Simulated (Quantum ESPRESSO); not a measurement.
Moving spin-orbit coupling in CdTe

Symmetry: F-43m, No. 216, cubic system. The conventional cell has a = 6.410 Å, b = 6.410 Å, c = 6.410 Å, α = 90.00°, β = 90.00°, γ = 90.00°. Te (site symmetry -43m) has 4 Cd at 2.78 Å as nearest neighbours. Around Cd (site symmetry -43m) lie 4 Te at 2.78 Å.

Kept alike: task band structure; functional PBE; k mesh 7 × 7 × 7; occupations fermi-dirac, width 0.05 eV. Program: Quantum ESPRESSO, potentials by row: PseudoDojo 0.4.1 SR PBE standard (off); PseudoDojo 0.4 FR PBE standard (on), cutoff 1388 eV. The mesh is that of the run's cell of 2 atoms.

| spin-orbit coupling | band gap (eV) |
| --- | --- |
| off | 0.872 |
| on | 0.601 |

Gaps are the smaller of the mesh's and the band path's.

**Question.** What does spin-orbit coupling change here?

**Answer.** The band gap runs from 0.601 (on) to 0.872 eV (off). Spin-orbit coupling splits p and d bands at the edges, and the more so the heavier the atoms. Measured: 1.607 eV (a printed reference work); nearest off, 0.735 eV off. Semilocal gaps fall short of quasiparticle gaps.

Wall-clock times with 2 atoms in the input: PBE band structure, 4 min; PBE band structure with spin-orbit coupling, 20 min. They ran on one thread of Arm Neoverse V2. Each time covers all that its run computed. The hosts were shared with other jobs. The version of Quantum ESPRESSO was 7.5.
